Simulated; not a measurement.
**Electric field gradients in SiO₂ with one atom moved**

The cell is a computed structure from the Materials Project (it need not be an observed phase), relaxed with PBE at fixed cell and then changed (atom 6 (O) moved by 0.10 Å).

```
CELL_PARAMETERS angstrom
4.93078 0.00000 0.00000
0.00000 8.17971 0.00000
-2.37805 0.00000 4.40403
ATOMIC_POSITIONS crystal
Si 0.57348 0.93803 0.34443
Si 0.75404 0.56344 0.31040
Si 0.42652 0.43803 0.65557
Si 0.24596 0.06344 0.68960
O 0.44696 0.94366 0.59087
O 0.63284 0.74350 0.28940
O 0.11990 0.55032 0.54650
O 0.69642 0.50893 0.97530
O 0.55304 0.44366 0.40913
O 0.35074 0.25072 0.69534
O 0.88010 0.05032 0.45350
O 0.30358 0.00893 0.02470
```

Sites (sets of like atoms) are named by element and the number of their first atom in this list.

Method: Kohn–Sham DFT, PBE, plane waves and PAW (field gradients read without the response of the frozen cores, which leaves them typically 4 to 6 % off), scalar-relativistic, 420 eV cutoff, Γ-centred 5×3×5 k-points, Fermi–Dirac smearing 0.02 eV.

Conventions: |V_zz| ≥ |V_yy| ≥ |V_xx|, η = (V_xx − V_yy)/V_zz, C_Q = eQV_zz/h.

O-17: I = 5/2, Q = -25.58 mb. Q values from Pyykkö, Mol. Phys. 116, 1328 (2018).

```
site  atoms (order as listed)                      first shell  V_zz (10²¹ V/m²)     η  C_Q (MHz)
 Si1                        1               4 O at 1.63–1.66 Å              1.16  0.09          –
 Si2                        2               4 O at 1.57–1.63 Å             -0.83  0.25          –
 Si3                        3               4 O at 1.61–1.63 Å              0.44  0.43          –
 Si4                        4               4 O at 1.61–1.63 Å              0.32  0.33          –
  O5                        5       2 Si at 1.63 Å, angle 139°              9.68  0.26      -5.99
  O6                        6  2 Si at 1.57–1.66 Å, angle 167°             10.71  0.07      -6.62
  O7                        7  2 Si at 1.62–1.63 Å, angle 145°              9.86  0.20      -6.10
  O8                        8  2 Si at 1.62–1.63 Å, angle 141°              9.55  0.25      -5.91
  O9                        9       2 Si at 1.63 Å, angle 139°              9.53  0.27      -5.89
 O10                       10       2 Si at 1.61 Å, angle 173°             10.82  0.04      -6.69
 O11                       11  2 Si at 1.62–1.63 Å, angle 145°              9.82  0.23      -6.07
 O12                       12  2 Si at 1.62–1.63 Å, angle 141°              9.64  0.27      -5.96
```

At O5, O7, O8, O9, O11 and O12 V_zz runs parallel to the line that joins its two neighbours (within 2°) in each case. At O6 and O10 V_zz points along the line of its two bonds (within 1°) in each case.

Si has no stable isotope with a ground-state quadrupole moment in the table, so no C_Q is given.

The atoms aren't relaxed after the move (largest force 3.0 eV/Å).

The run behind this (12 atoms in its input) needed 21 s on one thread of Intel Xeon Platinum 8488C (Sapphire Rapids), with a peak memory of 0.54 GiB. The command was `dft run input.yaml --threads 1 --pin off --max-ram 3072MiB --backend cpu --events-out ev --progress --plain --runs-dir out`. The host was shared, so the time is rough. The program was a development build.
